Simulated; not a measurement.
Na-23 fingerprints of the forms of NaCaAsO4

Method: Kohn–Sham DFT, PBE, plane waves and PAW, scalar-relativistic, 420 eV cutoff. Q(Na-23) = 104.0 mb, I = 3/2. The cells come from the COD and the Materials Project (computed, not necessarily observed phases), with the atoms as given or relaxed (PBE, cell held). Calculated pressures reach 2 GPa in size and forces 0.3 eV/Å in them. Spin–orbit coupling is left out.

(1) A calculated Na-23 parameter set reads: |C_Q| = 3.81 MHz, η = 0.41. Which structure does it belong to?
A. Pnma, 28 atoms in the cell run; Na site: 6 O at 2.38–2.49 Å
B. Cmcm, 14 atoms in the cell run; Na site: 4 O at 2.33–2.46 Å; also 6 O at 3.05–3.32 Å

## Answers

(1) B. NaCaAsO4 in Cmcm gives |C_Q| = 3.81 MHz, η = 0.41; there Na has 4 O at 2.33–2.46 Å; also 6 O at 3.05–3.32 Å. NaCaAsO4 in Pnma gives |C_Q| = 2.56 MHz, η = 0.59; there Na has 6 O at 2.38–2.49 Å.

Time and hardware: of two timed runs behind this (inputs of 14 to 28 atoms), the shorter took 22 s of wall time and the longer 2.7 min, on one thread of Arm Neoverse V1 or Intel Xeon Platinum 8488C (Sapphire Rapids). The hosts were shared, and the program was a development build.
